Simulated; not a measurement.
**As: the effect of target pressure**

Crystal: As.

```xyz
2
Lattice="1.8808 1.0859 3.5141 -1.8808 1.0859 3.5141 0.0000 -2.1718 3.5141" Properties=species:S:1:pos:R:3 pbc="T T T"
As    0.0000    0.0000    2.3825
As    0.0000    0.0000    8.1597
```

Alike in all runs:

| Quantity | Value |
| --- | --- |
| Program | unnamed code |
| Task | relaxation of cell and atoms |
| Functional | PBEsol |
| Potentials or basis | built-in PAW |
| Cutoff | 420 eV (not typed: the program's choice for these potentials) |
| k mesh | 9 × 9 × 9 |
| Occupations | fermi-dirac, width 0.05 eV |
| Spin | no spin polarisation |

Each run relaxes the cell or the atoms first.

```tsv
target pressure	relaxed volume (Å³/atom)
0 GPa	20.87
2 GPa	20.18
5 GPa	19.35
10 GPa	18.30
20 GPa	16.87
30 GPa	?
```

Q: What does the run with target pressure 30 GPa give?

A: Relaxed volume 15.74 Å³/atom.

Worked out: In Murnaghan's law V^(-B') rises as a straight line in P. The other rows fit best with B' = 4.6, V0 = 20.87 Å³/atom and B0 = 55 GPa, which gives 15.90 Å³/atom at 30 GPa, against the run's 15.74.

Caveats: the plane-wave basis is chosen anew once the cell has moved, so the energies of steps on either side of that aren't comparable; the PAW data sets come from PBE, with cores solved anew for the run's functional, which leaves a small shift of forces and pressure; the volume moved by over 15 % (some runs).

Run times: 6 timed runs behind this (PBEsol cell relaxation; inputs of 2 atoms) needed 9.6 to 29 s of wall time each (median 15 s), on 2 threads of AMD EPYC 7R43 (Zen 3). Launch command: `dft run input.yaml --threads 2 --pin off --max-ram 5632MiB --backend cpu --events-out ev --progress --plain --runs-dir out`. The hosts were shared, so the times are rough. The program was a development build.
